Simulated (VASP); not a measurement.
Input of a VASP 6.6.1 run:

Contents of INCAR:

```
SYSTEM = RbCl
PREC     = Accurate       ! precision mode
ENCUT    = 600            ! plane-wave cutoff, eV
EDIFF    = 1E-6           ! SCF threshold, eV
ISMEAR   = -1             ! smearing method
SIGMA    = 0.02           ! smearing width, eV
LREAL    = .FALSE.        ! projectors in reciprocal space
LASPH    = .TRUE.         ! aspherical terms in the spheres
NELM     = 100            ! most SCF steps
ALGO     = Normal         ! electronic algorithm
ISIF     = 3              ! what is computed and relaxed
LWAVE    = .FALSE.        ! write WAVECAR
LCHARG   = .FALSE.        ! write CHGCAR
GGA      = PE             ! functional
IBRION   = 2              ! ionic algorithm
NSW      = 80             ! ionic steps
EDIFFG   = -0.005         ! ionic threshold
```

KPOINTS

```
Automatic mesh
0
G
  6 6 6
  0 0 0
```

File POSCAR:

```
RbCl
1.0
    3.7400000000      0.0000000000      0.0000000000
    0.0000000000      3.7400000000      0.0000000000
    0.0000000000      0.0000000000      3.7400000000
Rb Cl
1 1
Direct
    0.0000000000      0.0000000000      0.0000000000
    0.5000000000      0.5000000000      0.5000000000
```

Potentials or basis: VASP PAW PBE potentials, release 64 (Rb_sv, Cl).

Command:

```sh
$ cat potpaw_PBE.64/Rb_sv/POTCAR potpaw_PBE.64/Cl/POTCAR > POTCAR
$ mpirun -np 1 vasp_std > vasp.out
```

Problem. What does it give for the relaxed cell?

Solution. a = 4.000 Å, b = 4.000 Å, c = 4.000 Å, α = 90.00°, β = 90.00°, γ = 90.00°.

Problem. Estimate the space group after relaxing (to 0.05 Å).

Solution. Pm-3m (No. 221).

Problem. Predict the band gap on the k mesh.

Solution. 4.76 eV, indirect (least direct gap 4.86 eV).

The path:
| step | energy change (eV) | largest force (eV/Å) | pressure (GPa) | volume (Å³) |
| --- | --- | --- | --- | --- |
| 1 | 0.0000 | 0.0000 | 5.62 | 52.31 |
| 2 | -0.1500 | 0.0000 | 1.48 | 59.57 |
| 3 | -0.1609 | 0.0000 | -0.77 | 67.54 |
| 4 | -0.1694 | 0.0000 | -0.12 | 64.50 |
| 5 | -0.1695 | 0.0000 | 0.02 | 64.02 |

Caveat: the volume moved by over 15 % at a fixed basis, so the end points are rough; the volume moved by +22 % from the deposited cell, more than functionals usually miss. A k mesh can miss the band edges.

Time and hardware: the PBE cell relaxation behind this (2 atoms in its input) took 31 s on one MPI rank of Intel Xeon Platinum 8488C (Sapphire Rapids). The host was shared, so the time is rough.
